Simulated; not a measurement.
Trial inputs on Ca2NCl

All trials start from this input:

```yaml
crystal:
  lattice:
    - [1.828916509, 1.0559254388, 6.5754417742]
    - [-1.828916509, 1.0559254388, 6.5754417742]
    - [0.0, -2.1118508776, 6.5754417742]
  atoms:
    - { symbol: Ca, position: [0.77112642, 0.77112642, 0.77112642] }
    - { symbol: Ca, position: [0.22887358, 0.22887358, 0.22887358] }
    - { symbol: "N", position: [0.5, 0.5, 0.5] }
    - { symbol: Cl, position: [0.0, 0.0, 0.0] }
basis:
  ecutwfc: 420
kpoints:
  mp_grid: { grid: [6, 6, 6] }
hamiltonian:
  xc: pbe
scf:
  occupations: { method: gaussian, width: 0.1 }
output:
  forces: true
  stress: true
  eigenvalues: true
```

Command:

```bash
dft run input.yaml --threads 1 --pin off --max-ram 1331MiB --backend cpu --events-out ev --progress --plain --runs-dir out
```

The run converges in 6 SCF iterations on 32 irreducible k-points: pressure 0.79 GPa, largest force 0.053 eV/Å, gap on the sampled k-points 2.34 eV.

These settings were drawn at random to show what each does; none of the numbers is a converged property of the crystal. Each trial's input is given as a difference from the reference's; energies are extrapolated to zero smearing where there is one, and pressure is positive in compression. Charged cells sit in a uniform background, and their pressures hang on that convention.

Question: Trial 1:

```diff
 crystal:
   atoms:
-    - { symbol: Ca, position: [0.77112642, 0.77112642, 0.77112642] }
+    - { symbol: Ca, position: [0.77112642, 0.77112642, 0.77112642], spin: 0.5 }
-basis:
-  ecutwfc: 420
+basis: {}
 kpoints:
-  mp_grid: { grid: [6, 6, 6] }
+  mp_grid: { grid: [3, 3, 3] }
 scf:
+  lower_state_search: "off"
+  n_extra_bands: 20
 output:
+  populations: true
+magnetization:
+  spin_polarized: true
```

How does this run end?

Answer: The run converges in 15 SCF iterations on 6 irreducible k-points: energy 9.97 meV per atom above the reference, pressure 0.90 GPa, largest force 0.080 eV/Å, gap on the sampled k-points 2.69 eV, cell moment 0.00 μB. It warns that the starting moments were lost.

Question: Trial 2:

```diff
+total_charge: -0.5
 hamiltonian:
+  dispersion: d4
 scf:
+  n_extra_bands: 20
```

What happens?

Answer: The run converges in 9 SCF iterations on 32 irreducible k-points: pressure -6.61 GPa (with the neutralising background of the charged cell), largest force 0.095 eV/Å, no gap.

Question: Trial 3 (origin moved):

```diff
 crystal:
   atoms:
-    - { symbol: Ca, position: [0.77112642, 0.77112642, 0.77112642] }
-    - { symbol: Ca, position: [0.22887358, 0.22887358, 0.22887358] }
-    - { symbol: "N", position: [0.5, 0.5, 0.5] }
-    - { symbol: Cl, position: [0.0, 0.0, 0.0] }
+    - { symbol: Ca, position: [0.85512642, 1.18512642, 0.88912642] }
+    - { symbol: Ca, position: [0.31287358, 0.64287358, 0.34687358] }
+    - { symbol: "N", position: [0.584, 0.914, 0.618] }
+    - { symbol: Cl, position: [0.084, 0.414, 0.118] }
 basis:
-  ecutwfc: 420
+  ecutwfc: "42 Ry"
+  ecutrho_ratio: 2
 kpoints:
-  mp_grid: { grid: [6, 6, 6] }
+  mp_grid: { grid: [3, 3, 3] }
 scf:
-  occupations: { method: gaussian, width: 0.1 }
+  occupations: { method: methfessel_paxton, width: 0.0099 }
+  max_iter: 30
+  convergence: { dr2_threshold: "1e-11 eV" }
+relax:
+  adjacent_minimum: "off"
+  f_tol: 0.005
+  max_steps: 30
```

What happens?

Answer: The relaxation ends after 3 steps and 28 SCF iterations, 0.11 meV per atom in free energy under its start, at 19.05 Å³/atom: energy 8.66 meV per atom above the reference, pressure 1.00 GPa, gap on the sampled k-points 2.72 eV. It warns that the density cutoff lies under the recommended one.

Question: Trial 4:

```diff
+total_charge: -0.1
 kpoints:
-  mp_grid: { grid: [6, 6, 6] }
+  mp_grid: { grid: [3, 3, 3] }
 hamiltonian:
-  xc: pbe
+  xc: pbesol
+  hubbard: { sites: [{ species: "N", l: p, u_eff: 4.2 }] }
 scf:
+  max_iter: 100
```

How does this run end?

Answer: The run converges in 10 SCF iterations on 6 irreducible k-points: pressure -4.45 GPa (with the neutralising background of the charged cell), largest force 0.374 eV/Å, no gap. Under a U the state reached may not be the lowest.

Question: Trial 5:

```diff
 basis:
-  ecutwfc: 420
+  ecutwfc: 300
 kpoints:
-  mp_grid: { grid: [6, 6, 6] }
+  mp_grid: { grid: [4, 4, 5], shift: [0.5, 0.5, 0] }
 scf:
+  max_iter: 30
+  convergence: { dr2_threshold: "1e-10 eV" }
```

How does this run end?

Answer: The run converges in 9 SCF iterations on 26 irreducible k-points: energy 72.6 meV per atom above the reference, pressure 0.85 GPa, largest force 0.056 eV/Å, gap on the sampled k-points 2.43 eV. It warns that the cutoff lies under the recommended one, 420 eV for these potentials; that the mesh lowers the symmetry.

Question: Trial 6:

```diff
 hamiltonian:
+  dispersion: d4
```

What does the program give?

Answer: The run converges in 6 SCF iterations on 32 irreducible k-points: pressure -0.83 GPa, largest force 0.069 eV/Å, gap on the sampled k-points 2.34 eV.

Wall times with 4 atoms in the input: PBEsol+U single point, 5 s; PBE single point (3 runs), 4.3 to 8.9 s each; PBE+D4 single point (2 runs), 5.2 to 9.8 s each; PBE relaxation, 13 s. They ran on one thread (processor not recorded). Each time covers all that its run computed. The program was a development build.
